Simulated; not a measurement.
# LiTaO3 (R3c): notebook, part 2 of 2

The steps go on from the part before.

## (3) Density of states, PBE+U

Input file input.yaml:

```yaml
crystal:
  lattice:
    - [2.577, 1.4878316437, 4.5943333333]
    - [-2.577, 1.4878316437, 4.5943333333]
    - [0.0, -2.9756632874, 4.5943333333]
  atoms:
    - { symbol: Ta, position: [0.4991, 0.4991, 0.4991] }
    - { symbol: Ta, position: [0.9991, 0.9991, 0.9991] }
    - { symbol: O, position: [0.1363, 0.77357, 0.38073] }
    - { symbol: O, position: [0.77357, 0.38073, 0.1363] }
    - { symbol: O, position: [0.38073, 0.1363, 0.77357] }
    - { symbol: O, position: [0.88073, 0.27357, 0.6363] }
    - { symbol: O, position: [0.6363, 0.88073, 0.27357] }
    - { symbol: O, position: [0.27357, 0.6363, 0.88073] }
    - { symbol: Li, position: [0.2192, 0.2192, 0.2192] }
    - { symbol: Li, position: [0.7192, 0.7192, 0.7192] }
hamiltonian:
  xc: pbe
  pseudopotentials: { kind: paw }
  hubbard: { sites: [{ species: Ta, l: d, u_eff: 4.0 }] }
kpoints:
  mp_grid: { grid: [5, 5, 5] }
scf:
  occupations: { method: fermi_dirac, width: 0.05 }
  n_extra_bands: 25
output:
  forces: true
  stress: true
  eigenvalues: true
  dos: { projected: false, de: 0.05, nscf_kmesh: { grid: [8, 8, 8] } }
```

Potentials or basis: built-in PAW.

Started as:

```console
> dft run input.yaml --threads 4 --pin off --max-ram 11264MiB --backend cpu --events-out ev --progress --plain --runs-dir out
```

Run time: 9.7 s. Hardware: 4 threads of Arm Neoverse V2, shared host; peak memory 0.72 GiB.

Results (log left out):

```yaml
Free_energy: -23682.6381 eV
Pressure: 7.0 GPa
Largest_force: 0.433 eV/Å
Band_gap_on_the_k_mesh: 4.40 eV, indirect (least direct gap 4.42 eV)
```

Forces in eV/Å, atoms in the order of the input:
```
Ta   0.000  0.000  0.433
Ta   0.000  0.000  0.433
O   -0.377 -0.150 -0.131
O    0.059  0.402 -0.131
O    0.318 -0.252 -0.131
O   -0.059  0.402 -0.131
O   -0.318 -0.252 -0.131
O    0.377 -0.150 -0.131
Li   0.000  0.000 -0.039
Li   0.000  0.000 -0.039
```

Stress tensor (GPa, compression positive):
```
7.16 0.00 0.00
0.00 7.16 0.00
0.00 0.00 6.83
```

Levels at points of the mesh, in eV from the valence-band top:
| k point | band 31 | band 32 | band 33 | band 34 | band 35 | band 36 | band 37 | band 38 |
| --- | --- | --- | --- | --- | --- | --- | --- | --- |
| (0.00, 0.00, 0.00) | -0.49 | -0.35 | -0.02 | -0.02 | 4.40 | 4.40 | 4.69 | 6.17 |

States per cell in windows of 0.5 eV (zero at the valence-band top; states under -8 eV left out):
```
from (eV)  total
     -8.0   0.00
     -7.5   0.00
     -7.0   0.00
     -6.5   0.00
     -6.0   0.00
     -5.5   0.00
     -5.0   2.47
     -4.5   3.03
     -4.0   3.10
     -3.5   3.07
     -3.0   3.34
     -2.5   3.20
     -2.0   2.57
     -1.5   3.87
     -1.0   5.21
     -0.5   6.12
      0.0   0.02
      0.5   0.00
      1.0   0.00
      1.5   0.00
      2.0   0.00
      2.5   0.00
      3.0   0.00
      3.5   0.00
      4.0   0.06
      4.5   2.56
      5.0   2.10
      5.5   3.18
      6.0   3.43
      6.5   0.68
      7.0   0.10
      7.5   0.26
```

Eigenvalues of the final occupation matrices:
| site | spin | trace | eigenvalues |
| --- | --- | --- | --- |
| site 1 | 1 | 1.38 | 0.24 0.24 0.24 0.34 0.34 |
| site 2 | 1 | 1.38 | 0.24 0.24 0.24 0.34 0.34 |

Caveat: odd divisions of the mesh miss points on the zone boundary, where band edges often lie, so the gap on the mesh can be too wide; the pressure holds a Pulay correction of +0.7 GPa for the finite cutoff; spin-orbit coupling is left out, which moves the levels of the heavy elements.

## (4) Density of states, PBE+U

input.yaml: that of step 3 with these lines changed.

```diff
@@ -19,3 +19,3 @@
   pseudopotentials: { kind: paw }
-  hubbard: { sites: [{ species: Ta, l: d, u_eff: 4.0 }] }
+  hubbard: { sites: [{ species: Ta, l: d, u_eff: 5.0 }] }
 kpoints:
```

Potentials or basis: built-in PAW.

Started as:

```console
> dft run input.yaml --threads 4 --pin off --max-ram 11264MiB --backend cpu --events-out ev --progress --plain --runs-dir out
```

The program printed:

```text
Warning: RAYON_NUM_THREADS=4 ignored (pool sized by the plan → 4); use --threads N
Ta: projections on atomic orbitals take those of the free atom [Kr 4d10 4f14] 5s2 5p6 5d3 6s2, of charge +0.00 (hamiltonian.pseudopotentials.projection_atoms); the dataset's partial waves leave at most 6.0e-5 of an orbital's norm unspanned inside its sphere
[... 84 lines left out ...]
  k-point 2: bands = ["-59.8592", "-59.8579", "-34.7587", "-34.7557", "-26.4233", "-26.4207", "-26.3909", "-26.3883", "-26.3852", "-26.3474", "-8.8874", "-8.3093", "-8.1476", "-8.0917", "-7.8741", "-7.8310", "3.8114", "3.8882", "3.9087", "4.4483", "4.5079", "4.6253", "4.6877", "5.1050", "5.3524", "5.7673", "6.1056", "6.2318", "7.4374", "7.5097", "7.5351", "7.6125", "7.7151", "7.7943", "12.9048", "13.0669", "13.5320", "13.7747", "14.1108", "14.1263", "16.5099", "16.8705", "17.6503", "18.6513", "18.8286", "18.9456", "19.3265", "19.4031", "20.3851", "20.8013", "21.7134", "21.8374", "23.0073", "23.3638", "23.8226", "24.3824", "24.8036", "25.0990", "26.0092"]
  k-point 18: bands = ["-59.8579", "-59.8573", "-34.7572", "-34.7571", "-26.4472", "-26.4239", "-26.4073", "-26.3851", "-26.3565", "-26.3366", "-8.7673", "-8.6294", "-8.0781", "-8.0205", "-7.9001", "-7.7523", "3.3762", "3.8958", "3.9894", "4.5707", "4.6174", "4.7510", "5.0730", "5.2206", "5.5180", "5.8258", "6.0636", "6.3600", "6.9499", "6.9857", "7.4065", "7.5303", "7.5592", "7.7073", "13.3092", "13.3895", "13.7289", "13.9349", "14.1506", "14.2128", "16.6280", "17.1582", "17.4104", "17.8705", "18.0727", "18.4607", "20.1908", "20.4515", "20.8610", "21.3403", "21.3519", "21.7794", "23.0959", "23.5261", "23.8841", "24.3985", "24.7275", "25.0692", "25.8275"]
Occupation matrices written to <dir>
```

Run time: 9.4 s. Hardware: 4 threads of Arm Neoverse V2, shared host; peak memory 0.71 GiB.

What came out:

```yaml
Free_energy: -23680.6705 eV
Pressure: 7.6 GPa
Largest_force: 0.514 eV/Å
Band_gap_on_the_k_mesh: 4.54 eV, indirect (least direct gap 4.56 eV)
```

Forces in eV/Å, atoms in the order of the input:
```
Ta   0.000  0.000  0.514
Ta   0.000  0.000  0.514
O   -0.436 -0.158 -0.159
O    0.081  0.457 -0.159
O    0.355 -0.299 -0.159
O   -0.081  0.457 -0.159
O   -0.355 -0.299 -0.159
O    0.436 -0.158 -0.159
Li   0.000  0.000 -0.036
Li   0.000  0.000 -0.036
```

States per cell in windows of 1 eV (zero at the valence-band top; states under -8 eV left out):
| from (eV) | total |
| --- | --- |
| -8.0 | 0.00 |
| -7.0 | 0.00 |
| -6.0 | 0.00 |
| -5.0 | 5.72 |
| -4.0 | 6.26 |
| -3.0 | 6.47 |
| -2.0 | 6.66 |
| -1.0 | 10.90 |
| 0.0 | 0.00 |
| 1.0 | 0.00 |
| 2.0 | 0.00 |
| 3.0 | 0.00 |
| 4.0 | 2.06 |
| 5.0 | 5.74 |
| 6.0 | 4.21 |
| 7.0 | 0.40 |

Eigenvalues of the final occupation matrices:
```
  site  spin  trace               eigenvalues
site 1     1   1.36  0.23 0.23 0.23 0.33 0.33
site 2     1   1.36  0.23 0.23 0.23 0.33 0.33
```

Caveat: odd divisions of the mesh miss points on the zone boundary, where band edges often lie, so the gap on the mesh can be too wide; the pressure holds a Pulay correction of +0.7 GPa for the finite cutoff; spin-orbit coupling is left out, which moves the levels of the heavy elements. A k mesh can miss the band edges.

## (5) Density of states, PBE+U

input.yaml: that of step 4 with these lines changed.

```diff
@@ -19,3 +19,3 @@
   pseudopotentials: { kind: paw }
-  hubbard: { sites: [{ species: Ta, l: d, u_eff: 5.0 }] }
+  hubbard: { sites: [{ species: Ta, l: d, u_eff: 6.0 }] }
 kpoints:
```

Started as:

```console
> dft run input.yaml --threads 4 --pin off --max-ram 11264MiB --backend cpu --events-out ev --progress --plain --runs-dir out
```

It took 9.6 s on 4 threads of Arm Neoverse V2, shared host; peak memory 0.71 GiB.

Results (log left out):

```yaml
Free_energy: -23678.7281 eV
Pressure: 8.2 GPa
Largest_force: 0.601 eV/Å
Band_gap_on_the_k_mesh: 4.70 eV, indirect (least direct gap 4.72 eV)
```

Forces in eV/Å, atoms in the order of the input:
```
Ta   0.000  0.000  0.601
Ta   0.000  0.000  0.601
O   -0.499 -0.168 -0.189
O    0.104  0.516 -0.189
O    0.395 -0.348 -0.189
O   -0.104  0.516 -0.189
O   -0.395 -0.348 -0.189
O    0.499 -0.168 -0.189
Li   0.000  0.000 -0.033
Li   0.000  0.000 -0.033
```

Stress tensor (GPa, compression positive):
```
8.35 0.00 0.00
0.00 8.35 0.00
0.00 0.00 7.83
```

Levels at points of the mesh, in eV from the valence-band top:
| k point | band 31 | band 32 | band 33 | band 34 | band 35 | band 36 | band 37 | band 38 |
| --- | --- | --- | --- | --- | --- | --- | --- | --- |
| (0.00, 0.00, 0.00) | -0.49 | -0.34 | -0.02 | -0.02 | 4.70 | 4.70 | 4.97 | 6.31 |

States per cell in windows of 1 eV (zero at the valence-band top; states under -8 eV left out):
| from (eV) | total |
| --- | --- |
| -8.0 | 0.00 |
| -7.0 | 0.00 |
| -6.0 | 0.00 |
| -5.0 | 5.52 |
| -4.0 | 6.33 |
| -3.0 | 6.54 |
| -2.0 | 6.67 |
| -1.0 | 10.94 |
| 0.0 | 0.00 |
| 1.0 | 0.00 |
| 2.0 | 0.00 |
| 3.0 | 0.00 |
| 4.0 | 1.31 |
| 5.0 | 6.07 |
| 6.0 | 4.63 |
| 7.0 | 0.41 |

Eigenvalues of the final occupation matrices:
| site | spin | trace | eigenvalues |
| --- | --- | --- | --- |
| site 1 | 1 | 1.34 | 0.22 0.22 0.23 0.33 0.33 |
| site 2 | 1 | 1.34 | 0.22 0.22 0.23 0.33 0.33 |

Caveat: odd divisions of the mesh miss points on the zone boundary, where band edges often lie, so the gap on the mesh can be too wide; the pressure holds a Pulay correction of +0.7 GPa for the finite cutoff; spin-orbit coupling is left out, which moves the levels of the heavy elements. A k mesh can miss the band edges.

## (6) Density of states, PBE+U

input.yaml: that of step 5 with these lines changed.

```diff
@@ -19,3 +19,3 @@
   pseudopotentials: { kind: paw }
-  hubbard: { sites: [{ species: Ta, l: d, u_eff: 6.0 }] }
+  hubbard: { sites: [{ species: Ta, l: d, u_eff: 8.0 }] }
 kpoints:
@@ -30 +30,5 @@
   dos: { projected: false, de: 0.05, nscf_kmesh: { grid: [8, 8, 8] } }
+  write_density: true
+  write_potential: true
+  elf: true
+  volumetric_format: npy
```

Potentials or basis: built-in PAW.

Started as:

```console
> dft run input.yaml --threads 4 --pin off --max-ram 11264MiB --backend cpu --events-out ev --progress --plain --runs-dir out
```

It took 10 s on 4 threads of Arm Neoverse V2, shared host; peak memory 0.75 GiB.

It converged, with:

```
Free energy            : -23674.9253 eV
Pressure               : 9.5 GPa
Largest force          : 0.795 eV/Å
Band gap on the k mesh : 5.06 eV, indirect (least direct gap 5.08 eV)
```

Forces on the atoms (eV/Å):
```
Ta   0.000  0.000  0.795
Ta   0.000  0.000  0.795
O   -0.637 -0.189 -0.256
O    0.155  0.646 -0.256
O    0.482 -0.457 -0.256
O   -0.155  0.646 -0.256
O   -0.482 -0.457 -0.256
O    0.637 -0.189 -0.256
Li   0.000  0.000 -0.028
Li   0.000  0.000 -0.028
```

Stress tensor (GPa, compression positive):
```
9.74 0.00 0.00
0.00 9.74 0.00
0.00 0.00 9.01
```

Levels at points of the mesh, in eV from the valence-band top:
```csv
k point,band 31,band 32,band 33,band 34,band 35,band 36,band 37,band 38
"(0.00, 0.00, 0.00)",-0.49,-0.34,-0.02,-0.02,5.06,5.06,5.29,6.46
```

States per cell in windows of 0.5 eV (zero at the valence-band top; states under -8 eV left out):
```csv
from (eV),total
-8.0,0.00
-7.5,0.00
-7.0,0.00
-6.5,0.00
-6.0,0.00
-5.5,0.00
-5.0,2.66
-4.5,2.53
-4.0,3.02
-3.5,3.29
-3.0,3.39
-2.5,3.29
-2.0,2.81
-1.5,3.85
-1.0,5.27
-0.5,5.90
0.0,0.00
0.5,0.00
1.0,0.00
1.5,0.00
2.0,0.00
2.5,0.00
3.0,0.00
3.5,0.00
4.0,0.00
4.5,0.00
5.0,2.65
5.5,2.15
6.0,3.63
6.5,3.58
7.0,0.14
7.5,0.29
```

Eigenvalues of the final occupation matrices:
```tsv
site	spin	trace	eigenvalues
site 1	1	1.29	0.21 0.21 0.21 0.33 0.33
site 2	1	1.29	0.21 0.21 0.21 0.33 0.33
```

Caveat: odd divisions of the mesh miss points on the zone boundary, where band edges often lie, so the gap on the mesh can be too wide; the pressure holds a Pulay correction of +0.7 GPa for the finite cutoff; spin-orbit coupling is left out, which moves the levels of the heavy elements.

## (7) Overview

```tsv
U	gap on the mesh (eV)	pressure (GPa)	largest force (eV/Å)
Ta d U = 3 eV	4.26	6.5	0.37
Ta d U = 4 eV	4.40	7.0	0.43
Ta d U = 5 eV	4.54	7.6	0.51
Ta d U = 6 eV	4.70	8.2	0.60
Ta d U = 8 eV	5.06	9.5	0.79
```

Alike in all rows: task density of states; level PBE+U; potentials or basis built-in PAW; no spin polarisation; cell as given; k mesh 5 × 5 × 5; cutoff (eV) 420; smearing fermi-dirac 0.05 eV.

On the cell as given the gap runs from 4.26 eV (PBE+U) to 5.06 eV (PBE+U).

Caveats: odd divisions of the mesh miss points on the zone boundary, where band edges often lie, so the gap on the mesh can be too wide; spin-orbit coupling is left out, which moves the levels of the heavy elements.

Absolute energies hang on the potentials; compare differences alone.
